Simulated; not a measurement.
## Sensitivity of the gradients in H4OF2 to the input

Cell: a COD entry, its atoms then relaxed with PBE in this cell.

Space group P2_1/c (No. 14); a = 3.4710, b = 6.0090, c = 11.3700 Å, β = 96.80°.

```csv
site,Wyckoff,site symmetry,x,y,z
H1,4e,1,0.0789,0.3511,0.3851
H5,4e,1,0.2669,0.3059,0.0555
H9,4e,1,0.3323,0.3970,0.1972
H13,4e,1,0.5969,0.1845,0.1543
O,4e,1,0.4618,0.3324,0.1278
F21,4e,1,0.1951,0.4868,0.3038
F25,4e,1,0.9774,0.2508,0.4474
```

One atom of each set is listed.

Reference run. Method: Kohn–Sham DFT, PBE, plane waves and PAW, scalar-relativistic, 420 eV cutoff, Γ-centred 6×4×2 k-points, Fermi–Dirac smearing 0.02 eV.

Problem. The input is changed as follows: `basis.ecutwfc`: not typed → 120 eV; `scf.max_iter`: not typed → 75. What happens to V_zz (10²¹ V/m²) and η?

Solution. 

```
site  V_zz reference  η reference  V_zz changed  η changed
  H1            1.74         0.04          3.20       0.01
  H5            2.44         0.15          4.54       0.10
  H9            2.04         0.15          3.63       0.10
 H13            1.94         0.19          3.47       0.13
   O          -12.96         0.10         -3.27       0.08
 F21           -7.23         0.47         -1.88       0.57
 F25           15.83         0.30          4.42       0.30
```

The largest change of V_zz is on F25, from 15.83 to 4.42. In per cent, |V_zz| changes by +78 to +86 on H, -75 on O, -74 to -72 on F (all sites that start above 0.5). At these positions, which the reference run relaxed to, the changed run has forces up to 4.4 eV/Å, so its atoms aren't at their own equilibrium. Its pressure is 13 GPa, against 1 GPa in the reference run. New warnings: cutoff below recommended. The changed input holds a cutoff far too low, so its numbers aren't properties of the crystal.

Cost: of two timed runs behind this (inputs of 28 atoms), the shorter needed 11 s of wall time and the longer 3.8 min, on one thread of Arm Neoverse V1. Launch command: `dft run input.yaml --threads 1 --pin off --max-ram 3072MiB --backend cpu --events-out ev --progress --plain --runs-dir out`. The hosts were shared with other jobs. The program was a development build.
